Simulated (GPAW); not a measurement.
A run of GPAW 26.7.0:

File run.py:

```python
from ase import Atoms
from ase.dft.bandgap import bandgap
from ase.io import write
from ase.units import GPa
from gpaw import GPAW, PW, setup_paths

setup_paths.insert(0, '.')

atoms = Atoms(['Cr', 'B', 'B'],
              cell=[[2.97, 0.0, 0.0],
                    [-1.485, 2.5720954492, 0.0],
                    [0.0, 0.0, 3.07]],
              scaled_positions=[[0.0, 0.0, 0.0],
                                [0.6666666667, 0.3333333333, 0.5],
                                [0.3333333333, 0.6666666667, 0.5]],
              pbc=True)
atoms.set_initial_magnetic_moments([3.0, 0.0, 0.0])

calc = GPAW(mode=PW(800),
            xc='PBEsol',
            kpts={'size': (8, 8, 6), 'gamma': True},
            occupations={'name': 'fermi-dirac', 'width': 0.05},
            setups={'Cr': ':d,8.0'},
            nbands=16,
            convergence={'density': 1e-05, 'energy': 1e-05},
            maxiter=150,
            txt='gpaw.txt')
atoms.calc = calc
energy = atoms.get_potential_energy()
forces = atoms.get_forces()
stress = atoms.get_stress()
calc.write('gs.gpw')
write('result.traj', atoms)
print(f'Energy: {energy:.6f} eV')
print('Forces (eV/A):')
print(forces.round(4))
print('Stress (GPa):', (stress / GPa).round(3))
print('Moments:', calc.get_magnetic_moments().round(3))
print('Fermi level:', round(calc.get_fermi_level(), 4), 'eV')
print(f'Gap: {bandgap(calc)[0]:.4f} eV, direct: {bandgap(calc, direct=True)[0]:.4f} eV')

path = atoms.cell.bandpath('GMKGALHA,LM,KH', npoints=60, eps=1e-4)
bs_calc = calc.fixed_density(kpts=path, symmetry='off', nbands=25,
                             convergence={'bands': 'CBM+6.0', 'eigenstates': 1e-6}, txt='bands.txt')
bs = bs_calc.band_structure()
bs.write('bs.json')
print(f'Gap on the path: {bandgap(bs_calc)[0]:.4f} eV')
```

Potentials or basis: PAW data sets generated in the run's folder for this functional, pw.

Command:

```sh
$ gpaw-setup -f PBEsol B Cr
$ OMP_NUM_THREADS=1 python run.py
```

Hardware: 1 thread of Arm Neoverse V2, on a shared host.

**Question.** Estimate the wall time of this run.

**Answer.** Wall time 59 s on 1 thread of Arm Neoverse V2 (shared host), peak memory 0.28 GiB. Counts: scf iterations 18, plane waves 1216, bands 16, k points 40.
